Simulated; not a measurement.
# TiGeSb: properties at the relaxed cell

One table from this session's results is given with a row withheld; the runs are named, their logs left out.

Method: DFT PBEsol, scalar-relativistic, plane waves, PAW.

1 further run of the same task is left out (set aside as unsound or not needed). Runs told in other sessions of the task aren't counted.

### The structure to begin with

The structure is tetragonal, space group P4/nmm (No. 129). The conventional cell has a = 3.674 Å, b = 3.674 Å, c = 8.146 Å, α = 90.00°, β = 90.00°, γ = 90.00°. Ti (site symmetry 4mm) is surrounded by 4 Ge at 2.73 Å and 5 Sb at 2.83 to 3.00 Å. Ge (site symmetry -4m2) is surrounded by 4 Ge at 2.60 Å and 4 Ti at 2.73 Å. Around Sb (site symmetry 4mm) lie 5 Ti at 2.83 to 3.00 Å and 4 Sb at 3.21 Å.

As a file:

```
CELL_PARAMETERS angstrom
3.67434 0.00000 0.00000
0.00000 3.67434 0.00000
0.00000 0.00000 8.14575
ATOMIC_POSITIONS crystal
Ti 0.50000 0.00000 0.24761
Ti 0.00000 0.50000 0.75239
Ge 0.00000 0.00000 0.00000
Ge 0.50000 0.50000 0.00000
Sb 0.50000 0.00000 0.61620
Sb 0.00000 0.50000 0.38380
```

It is the result of an earlier relaxation at this level (volume 18.33 Å³/atom; gap on the mesh: none (metal)).

The first run:

The input, input.yaml:

```yaml
crystal:
  lattice:
    - [3.6372212955, 0.0, 0.0]
    - [0.0, 3.6372212955, 0.0]
    - [0.0, 0.0, 8.0634620541]
  atoms:
    - { symbol: Ti, position: [0.5, 0.0, 0.2476095394] }
    - { symbol: Ti, position: [0.0, 0.5, 0.7523904606] }
    - { symbol: Ge, position: [0.0, 0.0, 0.0] }
    - { symbol: Ge, position: [0.5, 0.5, 0.0] }
    - { symbol: Sb, position: [0.5, 0.0, 0.6161977772] }
    - { symbol: Sb, position: [0.0, 0.5, 0.3838022228] }
basis:
  ecutwfc: 420
kpoints:
  mp_grid: { grid: [10, 10, 6] }
hamiltonian:
  xc: pbesol
scf:
  occupations: { method: gaussian, width: 0.1 }
output:
  forces: true
  stress: true
  eigenvalues: true
relax:
  adjacent_minimum: "off"
  f_tol: 0.01
  max_steps: 30
  cell: { stress_tol: 0.1, fix: [volume] }
```

The run is started by

```
> dft run input.yaml --threads 1 --pin off --max-ram 2560MiB --backend cpu --events-out ev --progress --plain --runs-dir out
```

Steps of the session up to this table: Volume × 0.97; Point at V/V0 = 1.03; Volume × 0.94; The cell scaled to 1.06 of its volume; Point at V/V0 = 0.91; Point at V/V0 = 1.10; The cell scaled to 0.88 of its volume.

One table of the session follows, with a row left open; its other results are not shown here.

It belongs to the step «Fit of the equation of state». 

```
volume (Å³/atom)  energy above the lowest point (meV/atom)  pressure (GPa)
          16.129                                     115.2           18.89
          16.679                                      60.9           12.93
          17.229                                      25.5            7.89
          17.779                                       6.0            3.62
          18.329                                       0.0            0.00
          18.879                                       5.5           -3.06
          19.429                                         ?               ?
          20.162                                      53.3           -8.49
```

**Question.** Estimate the row for volume (Å³/atom) = 19.429.

Worked estimate for «energy above the lowest point (meV/atom)». A straight line through the neighbours (18.879, 5.5) and (20.162, 53.3) gives 5.5 + (53.3 − 5.5) × (19.429 − 18.879) / (20.162 − 18.879) = 26.0; a parabola fitted to 3 rows on both sides gives 20.0.

As computed: energy above the lowest point (meV/atom): 20.6; pressure (GPa): -5.65. In «energy above the lowest point (meV/atom)» the line misses by +5.4 and the parabola by -0.6.

Wall-clock times with 6 atoms in the input, where recorded: PBEsol fixed-volume relaxation (7 runs), 79 s to 2.1 min each; PBEsol cell relaxation, 3.3 min. They ran on one thread of Arm Neoverse V2. This isn't a like-for-like benchmark. The hosts were shared, so the times are rough. The program was a development build.
